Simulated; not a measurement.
The system is Ta2O5.

```
Ta O
1.0
     3.84141    0.00000    0.00000
     0.00000    3.86272    0.00000
    -1.81894    0.00000    6.52896
Ta O
2 5
Cartesian
  0.9667 0.0000 1.3625
  1.0558 0.0000 5.1665
  1.0112 0.0000 3.2645
  2.8771 0.0000 0.8447
  -0.8547 0.0000 5.6843
  0.9311 1.9314 1.3167
  1.0914 1.9314 5.2123
```

The cell comes from a database or a generator and needn't be the stable form of this composition.

Base run:

- Program: an electronic-structure code
- Functional: PBE
- Potentials or basis: built-in PAW
- Cutoff: 420 eV (not typed: the program's choice for these potentials)
- k mesh: 5 × 5 × 3
- Occupations: fermi-dirac, width 0.05 eV
- Spin: no spin polarisation
- Hubbard terms: Ta d U = 5 eV

Its results: band gap on the k mesh 3.03 eV, indirect (least direct gap 3.56 eV); pressure 6.6 GPa; largest force 0.099 eV/Å.

**Question.** The run is repeated on the same cell with these changes: hubbard terms from Ta d U = 5 eV to Ta d U = 6 eV. What comes out?

**Answer.** Band gap on the k mesh 3.19 eV, indirect (least direct gap 3.73 eV); pressure 7.2 GPa; largest force 0.132 eV/Å.

Caveats: odd divisions of the mesh miss points on the zone boundary, where band edges often lie, so the gap on the mesh can be too wide; spin-orbit coupling is left out, which moves the levels of the heavy elements; the density of states is complete only up to the lowest level of the last band computed.

A k mesh can miss the band edges.

Time and hardware: of two timed runs behind this (inputs of 7 atoms), the shorter took 5.9 s of wall time and the longer 6 s, on 4 threads of Arm Neoverse V1. Launch command: `dft run input.yaml --threads 4 --pin off --max-ram 11264MiB --backend cpu --events-out ev --progress --plain --runs-dir out`. The hosts were shared with other jobs. The program was a development build.
